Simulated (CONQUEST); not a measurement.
The system is SrRh2.

```
Rh Sr
1.0
     5.44119    0.00000    0.00000
     0.00000    5.44119    0.00000
     0.00000    0.00000    7.69500
Rh Sr
8 4
Direct
  0.00000 0.25000 0.87500
  0.50000 0.75000 0.37500
  0.25000 0.50000 0.62500
  0.75000 0.00000 0.12500
  0.00000 0.75000 0.87500
  0.50000 0.25000 0.37500
  0.25000 0.00000 0.12500
  0.75000 0.50000 0.62500
  0.00000 0.50000 0.25000
  0.50000 0.00000 0.75000
  0.00000 0.00000 0.50000
  0.50000 0.50000 0.00000
```

| Property | Result |
| --- | --- |
| Program | CONQUEST 1.3 |
| Task | single point |
| Functional | PBE |
| Potentials or basis | PseudoDojo NC PBE, DZP, grid cutoff 120 Ha |
| k mesh | 5 × 5 × 4 |
| Occupations | fermi-dirac, width 0.05 eV |
| Spin | no spin polarisation |

On this cell: pressure 4.0 GPa; largest force zero by symmetry; band gap on the k mesh none (metal or under the smearing width).

The same run follows on a disturbed copy (atoms moved at random, drawn with an rms of 0.05 Å):

```
CELL_PARAMETERS angstrom
5.44119 0.00000 0.00000
0.00000 5.44119 0.00000
0.00000 0.00000 7.69500
ATOMIC_POSITIONS crystal
Rh 0.49125 0.75150 0.37390
Rh 0.99125 0.25150 0.87390
Rh 0.25629 0.50299 0.62192
Rh 0.75629 0.00299 0.12192
Rh 0.01342 0.74950 0.87762
Rh 0.51342 0.24950 0.37762
Rh 0.25059 0.99517 0.12756
Rh 0.75059 0.49517 0.62756
Sr 0.00123 0.50965 0.25190
Sr 0.50123 0.00965 0.75190
Sr 0.00329 0.99628 0.50331
Sr 0.50329 0.49628 0.00331
```

What does the disturbed cell give?

The energy (extrapolated to zero smearing) moves by +6.7 meV/atom; pressure 4.2 GPa; largest force 0.421 eV/Å; band gap on the k mesh none (metal or under the smearing width).

Forces on the atoms (eV/Å):
```
Rh   0.348  0.082  0.050
Rh   0.348  0.082  0.050
Rh  -0.196  0.009  0.238
Rh  -0.196  0.009  0.238
Rh  -0.196 -0.089 -0.185
Rh  -0.196 -0.089 -0.185
Rh   0.147  0.235 -0.028
Rh   0.147  0.235 -0.028
Sr  -0.019 -0.421 -0.002
Sr  -0.019 -0.421 -0.002
Sr  -0.073  0.190 -0.060
Sr  -0.073  0.190 -0.060
```

The forces don't sum to zero, so they hold noise of the program's grid.

Caveats: the box holds several primitive cells, so bands are folded and the points are those of the box's own zone; the basis of atomic orbitals isn't converged, which shifts pressures, moduli and gaps; the run breaks the cell's symmetry a little (some runs).

Timing: of two timed runs behind this (PBE single point), the shorter needed 10 min of wall time and the longer 17 min, on one thread of AMD EPYC 7R43 (Zen 3). Launch command: `OMP_NUM_THREADS=1 Conquest`. The hosts were shared with other jobs.
